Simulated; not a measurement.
# Single run: LiIn

The input file (plane waves):

```yaml
crystal:
  lattice:
    - [0.0, 3.434824, 3.434824]
    - [3.434824, 0.0, 3.434824]
    - [3.434824, 3.434824, 0.0]
  atoms:
    - { symbol: In, position: [0.0, 0.0, 0.0] }
    - { symbol: In, position: [0.25, 0.25, 0.25] }
    - { symbol: Li, position: [0.5, 0.5, 0.5] }
    - { symbol: Li, position: [0.75, 0.75, 0.75] }
  symmetry: { tolerance: 0.0003 }
kpoints:
  mp_grid: { grid: [5, 5, 5], shift: [0, 0, 0] }
magnetization:
  spin_polarized: false
scf:
  occupations: { method: fermi_dirac }
  mixing: { preconditioner: kerker }
hamiltonian:
  pseudopotentials: { kind: paw }
  xc: pbe
basis:
  ecutwfc: 420
  ecutrho_ratio: 8
output:
  forces: true
  stress: true
  eigenvalues: true
  write_density: true
  write_potential: true
  elf: true
  volumetric_format: npy
```

Launch command:

```bash
dft run input.yaml --threads 1 --pin off --max-ram 2560MiB --backend cpu --events-out ev --progress --plain --runs-dir out
```

Origin of the cell: a database entry, scaled a little.

The smearing width isn't typed, so it takes its default of 0.1 eV.

Output (shortened):

```
SCF iter   1: F=—  HF=-11606.047946 eV  Δρ=1.11e-3  dr2=1.65e-3
SCF iter   2: F=—  HF=-11606.045759 eV  Δρ=8.58e-4  dr2=1.29e-3
SCF iter   3: F=—  HF=-11606.045643 eV  Δρ=4.79e-4  dr2=5.12e-4
SCF iter   4: F=—  HF=-11606.045532 eV  Δρ=2.05e-4  dr2=8.69e-5
SCF iter   5: F=—  HF=-11606.045519 eV  Δρ=5.46e-5  dr2=3.28e-6
SCF iter   6: F=—  HF=-11606.045518 eV  Δρ=1.65e-5  dr2=2.17e-7
SCF iter   7: F=-11606.045518 eV  HF=-11606.045518 eV  Δρ=1.95e-6  dr2=3.56e-9
SCF 1 converged in 7 iterations: F = -11606.045518 eV  dr2 = 3.56e-9
SCF converged after 7 iterations
Free energy (F): -11606.045518 eV
Harris-Foulkes:  -11606.045518 eV  (|F-HF|=1.05e-9)
Internal energy: -11605.994219 eV  (E = F + TS)
E sigma→0 (E₀):  -11606.019869 eV
Entropy (-TS):   -0.051299 eV (-12.825 meV/atom)
Fermi energy:    7.979929 eV
--- Per-component energies (eV) ---
  E_band       = -263.033270
  E_kinetic    = 529.834344
  E_local      = -2757.111923  (includes V_loc(G=0)·N_el)
  E_nonlocal   = 665.326051
  E_hartree    = 1078.245434
  E_xc         = -452.816400
  E_vxc        = -227.360307  (∫ρ·V_xc dr)
  E_paw        = -8350.317789  (= ΣΔE_a)
  E_vpaw       = -630.209569  (= ΣTr[D̂ρ^β])
  E_aug_tail   = -0.000036  (compensation charges beyond the density's cutoff)
  E_ewald      = -2319.153902
  E_smearing   = -0.051299  (= −TS)
  Σ components = -11606.045518   (vs F -11606.045518, Δ=0.00e0)
--- Forces (eV/Å), atoms counted from 1 ---
  atom   1  In     0.000000     0.000000     0.000000
  atom   2  In     0.000000    -0.000000     0.000000
  atom   3  Li    -0.000000     0.000000    -0.000000
  atom   4  Li     0.000000     0.000000    -0.000000
  max |Σ_I F_I| component: 1.71e-16 eV/Å
--- Stress (GPa, compression-positive) ---
        0.243222      -0.000000       0.000000
       -0.000000       0.243222       0.000000
        0.000000      -0.000000       0.243222
  P = ⅓ Tr σ = 0.2432 GPa (2.432 kbar)
```

Caveats: the k mesh is coarse if the cell is a metal.

The run took 1.1 s on 1 thread of AMD EPYC 9R45 96-Core Processor (Zen 5), on a shared host, peak memory 0.44 GiB, from the program's own first density.
